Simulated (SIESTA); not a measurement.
The system is PtS.

```
Pt S
1.0
     3.49446    0.00000    0.00000
     0.00000    3.49446    0.00000
     0.00000    0.00000    6.11629
Pt S
2 2
Cartesian
  0.0000 1.7472 0.0000
  1.7472 0.0000 3.0581
  0.0000 0.0000 1.5291
  0.0000 0.0000 4.5872
```

The cell comes from a database or a generator and needn't be the stable form of this composition.

Program: SIESTA 5.4.2. Alike in all runs: no spin polarisation; cell as given; k mesh 8 × 8 × 5; smearing fermi-dirac 0.05 eV; grid cutoff 800 Ry; energy shift 0.003 Ry.

Q: Order these runs on this cell by their pressure, lowest first.
A. level PBEsol; potentials or basis PseudoDojo 0.4 standard (PBEsol files), DZP (energy shift 0.003 Ry; two zetas on semicore shells)
B. level BLYP; potentials or basis PseudoDojo 0.4 standard (PBE files), DZP (energy shift 0.003 Ry; two zetas on semicore shells)
C. level LDA; potentials or basis PseudoDojo 0.4 standard (LDA files), DZP (energy shift 0.003 Ry; two zetas on semicore shells)

A: C (-4.0 GPa), A (-0.9 GPa), B (12.6 GPa).

Caveats: short orbitals over semicore shells can move pressures by several GPa; the basis of atomic orbitals isn't converged, which shifts pressures, moduli and gaps; the potentials were made for another functional, which shifts forces and pressure (some runs).

Not every run made on this cell is shown here.

Wall time of the runs with 4 atoms in the input: LDA band structure, 48 s on one thread of Arm Neoverse V2; BLYP band structure, 54 s on one thread of Arm Neoverse V2; PBEsol single point, 61 s on one thread of Arm Neoverse V1. Launch command of the longest: `siesta PtS.fdf > PtS.out 2>&1`. The times give a sense of scale, and aren't a controlled comparison. The hosts were shared, so the times are rough.
